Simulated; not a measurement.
A crystal relaxed with r2SCAN in a PAW code has space group R-3c:H (No. 167) and a = 5.423 Å, c = 12.972 Å.

```csv
atom,site,x,y,z
La,6a,0.6667,0.3333,0.5833
Co,6b,0.3333,0.6667,0.1667
Xx,18e,0.6667,0.8885,0.5833
```

The r2SCAN gap is indirect, 0.49 eV (Γ to F), below the direct gap of 0.59 eV at Γ. With HSE06 the valence top lies at Γ and the conduction bottom at F, 2.65 eV higher; the smallest vertical gap, at Γ, is 2.70 eV. Meshes: r2SCAN 6×6×6, HSE06 4×4×4.

**Question.** Which element is Xx?
A. S
B. O
C. Se
D. Te

**Answer.** B. Xx is O: LaCoO3 (R-3c) from a database of computed structures. Around La lie 9 O at 2.41–2.69 Å; around Co lie 6 O at 1.93 Å; around O lie 2 Co at 1.93 Å and 3 La at 2.41–2.69 Å.

No spin polarisation and no zero-point or thermal motion.

Spin-orbit coupling is left out.

The meshes of the hybrids are coarse, so their gaps aren't converged to the digits shown.

Time and hardware: 6 timed runs behind this (inputs of 10 atoms) took 8.8 s to 3.5 min of wall time each (median 44 s), on 4 threads of Intel Xeon Platinum 8259CL (Skylake/Cascade Lake). The hosts were shared, and the program was a development build.
